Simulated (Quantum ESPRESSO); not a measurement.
MnNi3:

```xyz
4
Lattice="3.5930 0.0000 0.0000 0.0000 3.5930 0.0000 0.0000 0.0000 3.5930" Properties=species:S:1:pos:R:3 pbc="T T T"
Ni    1.7965    1.7965    0.0000
Ni    1.7965    0.0000    1.7965
Ni    0.0000    1.7965    1.7965
Mn    0.0000    0.0000    0.0000
```

| Item | Value |
| --- | --- |
| Program | Quantum ESPRESSO 7.5 |
| Task | relaxation of cell and atoms |
| Functional | PBEsol |
| Potentials or basis | GBRV 1.5 PBEsol |
| Cutoff | 612 eV |
| Density cutoff | 4898 eV |
| k mesh | 3 × 3 × 3 |
| Occupations | fermi-dirac, width 0.05 eV |
| Spin | collinear spin, ferromagnetic start |
| Starting moments | [1.0, 1.0, 1.0, 4.0] μB |

At the start: pressure -14.5 GPa; volume 11.60 Å³/atom.

Task: Where does the relaxation end?

Result: Over 4 steps the energy falls by 43.4 meV/atom and the volume is 10.69 Å³/atom (-7.8 %); space group Pm-3m (No. 221, to 0.05 Å); moment 4.48 μB per cell.

Step by step:
```csv
step,energy change (eV),largest force (eV/Å),pressure (GPa),volume (Å³)
1,0.0000,0.0000,-14.54,46.38
2,-0.0437,0.0000,-12.90,45.86
3,-0.1699,0.0000,2.02,42.31
4,-0.1734,0.0000,-0.21,42.75
```

Final structure:
```yaml
crystal:
  lattice:
    - [3.49648, 0.00000, 0.00000]
    - [0.00000, 3.49648, 0.00000]
    - [0.00000, 0.00000, 3.49648]
  atoms:
    - { symbol: Ni, position: [0.50000, 0.50000, 0.00000] }
    - { symbol: Ni, position: [0.50000, 0.00000, 0.50000] }
    - { symbol: Ni, position: [0.00000, 0.50000, 0.50000] }
    - { symbol: Mn, position: [0.00000, 0.00000, 0.00000] }
```

Caveat: the k mesh is coarse (spacing up to 0.58 Å⁻¹), so the values aren't converged.

Timing: the PBEsol cell relaxation behind this (4 atoms in its input) took 86 s on 2 MPI ranks of Arm Neoverse V1. The host was shared with other jobs, which can slow a run.
